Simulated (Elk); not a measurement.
## Core levels of PrSn3

```yaml
crystal:
  lattice:
    - [4.72500, 0.00000, 0.00000]
    - [0.00000, 4.72500, 0.00000]
    - [0.00000, 0.00000, 4.72500]
  atoms:
    - { symbol: Pr, position: [0.00000, 0.00000, 0.00000] }
    - { symbol: Sn, position: [0.00000, 0.50000, 0.50000] }
    - { symbol: Sn, position: [0.50000, 0.00000, 0.50000] }
    - { symbol: Sn, position: [0.50000, 0.50000, 0.00000] }
```

Atoms are numbered in the order listed.

The cell comes from COD entry 1539066, which wasn't checked; take it as a given geometry.

Where the f shell is localised, expect the real compound to differ from this run without U.

Runs of this kind can end on a higher state of the open shell or of the magnetic order, so this needn't be the ground state of the method.

Level of theory: Elk 11.2.3 with local patches, DFT, PBE, all-electron APW+lo, Dirac cores, scalar-relativistic bands.

The runs use a Γ-centred 6×6×6 k mesh, Fermi–Dirac smearing of 0.0816 eV, R·Kmax = 8 on the mean sphere radius, lmax = 10, spin-polarised from start moments Pr1 up, ending with a cell moment of 2.23 μB; no run of a second program bears this one out, and levels, gaps and moments can depend on Elk's basis and start.

Levels are Kohn–Sham eigenvalues in eV below the Fermi level. Cores are solved by the Dirac equation on point nuclei, without Breit or QED terms; the bands are scalar-relativistic. These are initial-state values: measured binding energies are usually larger (except deep s levels of the heaviest atoms), while splittings and shifts carry over better.

Sn2 (sphere radius 2.60 bohr, 48.14 e inside): 1s 28991.4, 2s 4371.8, 2p1/2 4083.2, 2p3/2 3852.6, 3s 840.13, 3p1/2 722.95, 3p3/2 680.82, 3d3/2 473.79, 3d5/2 465.09, 4s 129.36

Q: List the core levels of Pr1.

A: 1s 41778.7, 2s 6717.5, 2p1/2 6348.2, 2p3/2 5866.0, 3s 1449.16, 3p1/2 1292.21, 3p3/2 1196.68, 3d3/2 922.97, 3d5/2 902.39, 4s 287.39, 4p1/2 228.61, 4p3/2 207.96, 4d3/2 111.41, 4d5/2 107.77.

Q: What are the spin–orbit splittings of the core shells of Sn2?

A: 2p 230.6 eV, 3p 42.1 eV, 3d 8.7 eV.

Cost: the Elk run behind this (4 atoms in its input) took 26 min on one thread (processor not recorded).
